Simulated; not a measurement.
**Two states of MnPtF₆**

```xyz
16
Lattice="0.0000 2.9264 9.4468 -2.5343 -1.4632 9.4468 2.5343 -1.4632 9.4468" Properties=species:S:1:pos:R:3 pbc="T T T"
F    -1.0391   -1.2525    8.3131
F     1.4952    0.2107   13.0365
F     1.6042   -0.2736    8.3131
F    -0.9301    1.1896   13.0365
F    -0.5651   -1.4003   13.0365
F    -0.5651    1.5261    8.3131
F    -1.4952   -0.2107   15.3037
F     1.0391    1.2525   20.0271
F     0.9301   -1.1896   15.3037
F    -1.6042    0.2736   20.0271
F     0.5651   -1.5261   20.0271
F     0.5651    1.4003   15.3037
Pt    0.0000    0.0000    0.0000
Pt    0.0000    0.0000   14.1701
Mn    0.0000    0.0000    7.0851
Mn    0.0000    0.0000   21.2552
```

Level: PBE, with U_eff = 4.16 eV on Mn d (all-electron-ortho-atomic projectors); 420 eV; 4×4×4 Γ-centred mesh; fermi-dirac occupations (width 0.1 eV); the program, fixed geometry.

State A: Mn15 up, Mn16 down (collinear spin). State B: Mn15 up, Mn16 up (collinear spin).

Compare the two self-consistent states.

State A is lower by 1.2 meV an atom at zero smearing.

```
state  free energy (meV/atom)  largest moment in a small sphere (μB)  net moment (μB/cell)  gap on mesh (eV)  pressure (GPa)  largest force (eV/Å)
    A                     0.0                                   4.12                  0.00              2.60            17.3                  1.45
    B                     1.2                                   4.13                 10.00              2.42            17.3                  1.43
```

Origin: a database entry at a rescaled volume. Caveats: no spin-orbit coupling, which can shift this gap by tenths of an eV; atoms or cell far from equilibrium.

Two timed runs behind this (inputs of 16 atoms) took 1.7 min of wall time each, on 2 threads (processor not recorded). The program was a development build.
